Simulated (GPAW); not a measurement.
Crystal: TiSi.

```
Ti Si
1.0
     3.79895    0.00000    0.00000
     0.00000    1.80670    2.13948
     0.00000   -1.80670    2.13948
Ti Si
1 1
Direct
  0.00000 0.04484 0.04484
  0.50000 0.55666 0.55666
```

The cell comes from a database or a generator and needn't be the stable form of this composition.

Base run:

```yaml
Program: GPAW 26.7.0
Functional: PBEsol
Potentials_or_basis: PAW data sets generated in the run's folder for this functional
Cutoff: 600 eV
Basis: pw
k_mesh: 7 × 10 × 10
Occupations: fermi-dirac, width 0.05 eV
Spin: no spin polarisation
Hubbard_terms: Ti d U = 6 eV
```

Its results: pressure 5.4 GPa; largest force 0.067 eV/Å.

**Question.** The run is repeated on the same cell with these changes: k mesh from 7 × 10 × 10 to 6 × 8 × 8; hubbard terms from Ti d U = 6 eV to none. What comes out?

**Answer.** Pressure -4.1 GPa; largest force 0.033 eV/Å.

Several settings changed at once, so the effect can't be laid on one alone.

Caveats: U without spin polarisation on a metal has little footing (some runs); the U is typed as a test and isn't derived for this compound (some runs).

Not every run made on this cell is shown here.

Wall time of the runs with 2 atoms in the input: PBEsol band structure, 29 s on one thread of Arm Neoverse V2; PBEsol+U single point, 49 s on one thread of Arm Neoverse V1. This isn't a like-for-like benchmark. The hosts were shared with other jobs.
